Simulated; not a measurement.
Space group Immm (No. 71). a = 5.260 Å, b = 7.398 Å, c = 9.059 Å, α = 90.00°, β = 90.00°, γ = 90.00°
```tsv
atom	site	symmetry	x	y	z
Cs	4j	mm2	0.5000	0.0000	0.7704
S	4g	m2m	0.5000	0.3560	0.5000
```

Equation of state of this CsS structure (not necessarily the ground state), with shape and atoms relaxed at each volume where symmetry leaves them free. The calculation used DFT PBE, scalar-relativistic, plane waves, PAW.

Plane waves to 420 eV, a k mesh through Γ of 6×6×6 on the computed 4-atom cell and Gaussian smearing (0.02 eV); no spin polarisation.

| V (Å³/atom) | E − E(largest V) (meV/atom) | P (GPa) | gap on mesh (eV) |
| --- | --- | --- | --- |
| 38.778 | 16.42 | 1.98 | 1.74 |
| 40.100 | 2.69 | 1.39 | 1.75 |
| 41.422 | -6.45 | 0.86 | 1.75 |
| 42.744 | -11.52 | 0.39 | 1.75 |
| 44.066 | -13.10 | 0.00 | 1.75 |
| 45.388 | -11.74 | -0.32 | 1.74 |
| 46.710 | -7.96 | -0.58 | 1.74 |
| 48.473 | 0.00 | -0.85 | 1.72 |

Q: Fit a third-order Birch–Murnaghan equation to E(V).

A: V0 = 44.10 Å³/atom, B0 = 12 GPa, B0' = 4.7.

Spin-orbit coupling is left out, which matters for the bands of heavy elements.

Wall time of the runs with 4 atoms in the input, where recorded: PBE fixed-volume relaxation (7 runs), 38 to 51 s each; PBE cell relaxation, 71 s. They ran on one thread (processor not recorded). The times give a sense of scale, and aren't a controlled comparison. The program was a development build.
